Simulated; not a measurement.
The system is HgTe.

```
Hg Te
1.0
     4.49720    0.00000    0.00000
     2.24860    3.89469    0.00000
     2.24860    1.29823    3.67195
Hg Te
1 1
Direct
  0.97433 0.03319 0.99048
  0.48661 0.50108 0.50955
```

The cell isn't the ideal one: atoms moved at random, drawn with an rms of 0.1 Å.

- Program: an electronic-structure code
- Task: relaxation of the atoms
- Functional: PBE
- Potentials or basis: all-electron LAPW, scalar-relativistic
- Basis error allowed: 0.001 eV/atom
- k mesh: 7 × 7 × 7
- Occupations: fermi-dirac, width 0.05 eV
- Spin: no spin polarisation

At the start: volume 32.16 Å³/atom.

Q: Where does the relaxation end?

A: Over 4 steps the energy falls by 2.5 meV/atom; space group Fm-3m (No. 225, to 0.05 Å).

Step by step:
| step | energy change (eV) | largest force (eV/Å) |
| --- | --- | --- |
| 1 | 0.0000 | 0.0804 |
| 2 | -0.0019 | 0.0626 |
| 3 | -0.0050 | 0.0044 |
| 4 | -0.0050 | 0.0044 |

Final structure:
```xyz
2
Lattice="4.4972 0.0000 0.0000 2.2486 3.8947 0.0000 2.2486 1.2982 3.6719" Properties=species:S:1:pos:R:3 pbc="T T T"
Hg    6.6958    1.3678    3.6701
Te    4.4487    2.6604    1.8380
```

Timing: the PBE relaxation behind this (2 atoms in its input) took 4.4 min of wall time on one thread of Arm Neoverse V1, with a peak memory of 0.67 GiB. Launch command: `dft run input.yaml --threads 1 --pin off --max-ram 3072MiB --backend cpu --events-out ev --progress --plain --runs-dir out`. The host was shared, and the program was a development build.
